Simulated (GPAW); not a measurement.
The system is AlGaN2.

```
Ga Al N
1.0
     3.14528    0.00000    0.00000
    -1.57264    2.72389    0.00000
     0.00000    0.00000    5.09689
Ga Al N
1 1 2
Direct
  0.66667 0.33333 0.49717
  0.00000 0.00000 0.99926
  0.00000 0.00000 0.62816
  0.66667 0.33333 0.11180
```

The cell comes from a database or a generator and needn't be the stable form of this composition.

| Item | Value |
| --- | --- |
| Program | GPAW 26.7.0 |
| Task | single point |
| Functional | PBE |
| Potentials or basis | GPAW PAW data sets (gpaw-data 1.2.1) |
| Cutoff | 800 eV |
| Basis | pw |
| k mesh | 10 × 10 × 5 |
| Occupations | fermi-dirac, width 0.05 eV |
| Spin | no spin polarisation |

On this cell: pressure 9.7 GPa; largest force 0.451 eV/Å; band gap on the k mesh 2.97 eV, direct.

The same run follows on a disturbed copy (atoms moved at random, drawn with an rms of 0.05 Å):

```
Ga Al N
1.0
     3.14528    0.00000    0.00000
    -1.57264    2.72389    0.00000
     0.00000    0.00000    5.09689
Ga Al N
1 1 2
Direct
  0.66400 0.33329 0.50888
  0.98713 0.99256 0.00261
  0.99021 0.99341 0.61836
  0.67932 0.35706 0.11701
```

Q: What changes?

A: The energy moves by +46.7 meV/atom; pressure 11.5 GPa; largest force 2.056 eV/Å; band gap on the k mesh 2.89 eV, direct.

Forces on the atoms (eV/Å):
```
Ga  -0.240 -0.337 -1.321
Al   0.314  1.314 -0.120
N    0.238  0.440  1.995
N   -0.312 -1.416 -0.554
```

Stress tensor (GPa, compression positive):
```
10.17 -1.72  0.10
-1.72 19.28 -1.35
 0.10 -1.35  5.05
```

Timing: of two timed runs behind this (PBE single point; inputs of 4 atoms), the shorter took 45 s of wall time and the longer 3 min, on one thread of Arm Neoverse V2. The hosts were shared, so the times are rough.
